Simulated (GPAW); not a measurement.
Crystal: Sn.

```xyz
2
Lattice="-2.9401 2.9401 1.5993 2.9401 -2.9401 1.5993 2.9401 2.9401 -1.5993" Properties=species:S:1:pos:R:3 pbc="T T T"
Sn    0.0000    0.0000    0.0000
Sn    0.0000    2.9401    0.7997
```

```yaml
Program: GPAW 26.7.0
Task: relaxation of cell and atoms
Functional: PBEsol
Dispersion: D4
Potentials_or_basis: PAW data sets generated in the run's folder for this functional
Cutoff: 600 eV
Basis: pw
k_mesh: 7 × 7 × 7
Occupations: fermi-dirac, width 0.05 eV
Spin: no spin polarisation
```

At the start: pressure -3.2 GPa; volume 27.65 Å³/atom.

Question: Where does the relaxation end?

Answer: Over 6 steps the energy falls by 18.2 meV/atom and the volume is 25.99 Å³/atom (-6.0 %); space group I4_1/amd (No. 141, to 0.05 Å).

The path:
| step | energy change (eV) | largest force (eV/Å) | pressure (GPa) | volume (Å³) |
| --- | --- | --- | --- | --- |
| 1 | 0.0000 | 0.0000 | -3.24 | 55.30 |
| 2 | -0.0122 | 0.0000 | -2.69 | 54.64 |
| 3 | -0.0358 | 0.0000 | 0.30 | 51.73 |
| 4 | -0.0360 | 0.0000 | 0.00 | 51.99 |
| 5 | -0.0361 | 0.0000 | 0.00 | 51.99 |
| 6 | -0.0364 | 0.0000 | 0.01 | 51.98 |

Final structure:
```
CELL_PARAMETERS angstrom
-2.87005 2.87005 1.57773
2.87005 -2.87005 1.57773
2.87005 2.87005 -1.57773
ATOMIC_POSITIONS crystal
Sn 0.00000 0.00000 0.00000
Sn 0.75000 0.25000 0.50000
```

Caveat: the real-space grid changes only in steps as the cell moves; pairwise dispersion overbinds metals, which lowers pressure and volume.

Run time: the PBEsol+D4 cell relaxation behind this (2 atoms in its input) needed 2.8 min on one thread of Arm Neoverse V1. The host was shared with other jobs, which can slow a run.
